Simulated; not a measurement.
Crystal: CeSi2Ru2.

```
Ce Ru Si
1.0
    -2.09250    2.09250    4.89700
     2.09250   -2.09250    4.89700
     2.09250    2.09250   -4.89700
Ce Ru Si
1 2 2
Direct
  0.00000 0.00000 0.00000
  0.25000 0.75000 0.50000
  0.75000 0.25000 0.50000
  0.63160 0.63160 0.00000
  0.36840 0.36840 0.00000
```

Alike in all runs: program unnamed; functional r2SCAN; potentials or basis built-in PAW; cutoff 500 eV (not typed: the program's choice for these potentials); k mesh 7 × 7 × 7; occupations fermi-dirac, width 0.05 eV.

Starts and where they ended:

```csv
start,free energy over the lowest (meV/atom),net moment (μB),site or absolute moments (μB),gap
no spin polarisation,19.9,-,-,none (metal or under the smearing width)
"collinear spin, ferrimagnetic start of up to 1 μB",0.0,0.96,Ce +0.82; Ru -0.02; Si +0.00,none (metal or under the smearing width)
"collinear spin, ferromagnetic start of up to 1 μB",0.0,0.96,Ce +0.82; Ru -0.02; Si +0.00,none (metal or under the smearing width)
"collinear spin, random start of up to 0.82 μB",0.0,-0.96,Ce -0.82; Ru +0.02; Si -0.00,none (metal or under the smearing width)
"collinear spin, antiferromagnetic start of up to 1 μB",0.0,0.96,Ce +0.82; Ru -0.02; Si +0.00,none (metal or under the smearing width)
```

Allowing spin polarisation gains 20 meV/atom. A still lower state may exist.

Caveats: the magnetic or orbital state may not be the lowest; without U or exact exchange the f levels are misplaced, which can close gaps and shift moments and volumes; spin-orbit coupling is left out, which moves the levels of the heavy elements (some runs).

Run times: 5 timed runs behind this (r2SCAN single point; inputs of 5 atoms) took 19 to 91 s of wall time each (median 78 s), on 2 threads of Arm Neoverse V2. Launch command: `dft run input.yaml --threads 2 --pin off --max-ram 5632MiB --backend cpu --events-out ev --progress --plain --runs-dir out`. The hosts were shared, so the times are rough. The program was a development build.
